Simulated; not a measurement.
SmMn2Ge2, 5 atoms in the cell. The structure is tetragonal, space group I4/mmm (No. 139). Conventional cell: a = 4.134 Å, b = 4.134 Å, c = 11.081 Å, α = 90.00°, β = 90.00°, γ = 90.00°. Sm (site symmetry 4/mmm) has 8 Ge at 3.18 Å and 8 Mn at 3.46 Å as nearest neighbours. Ge (site symmetry 4mm) is surrounded by 1 Ge at 2.52 Å and 4 Mn at 2.56 Å. Mn (site symmetry -4m2) is surrounded by 4 Ge at 2.56 Å and 4 Mn at 2.92 Å. The cell is a database's computed one.

| Property | Result |
| --- | --- |
| Program | unnamed code |
| Task | single point |
| Functional | PBE |
| Potentials or basis | built-in PAW |
| Cutoff | 420 eV (not typed: the program's choice for these potentials) |
| k mesh | 8 × 8 × 8 |
| Occupations | fermi-dirac, width 0.05 eV |
| Spin | collinear spin, ferromagnetic start |
| Starting moments | [3.7692307692, 0.0, 0.0, 3.0153846154, 3.0153846154] μB |
| Fixed moment | 9.8 μB |

Potentials or basis: built-in PAW.

Run with:

```sh
$ dft run input.yaml --threads 2 --pin off --max-ram 5632MiB --backend cpu --events-out ev --progress --plain --runs-dir out
```

Hardware: 2 threads of AMD EPYC 7R43 64-Core Processor (Zen 3), on a shared host.

Q: Estimate the wall time of this run.

A: Wall time 51 s on 2 threads of AMD EPYC 7R43 64-Core Processor (Zen 3), with other jobs on the host, peak memory 0.74 GiB. Counts: scf iterations 30, plane waves 1823, k points 59, bands 51.
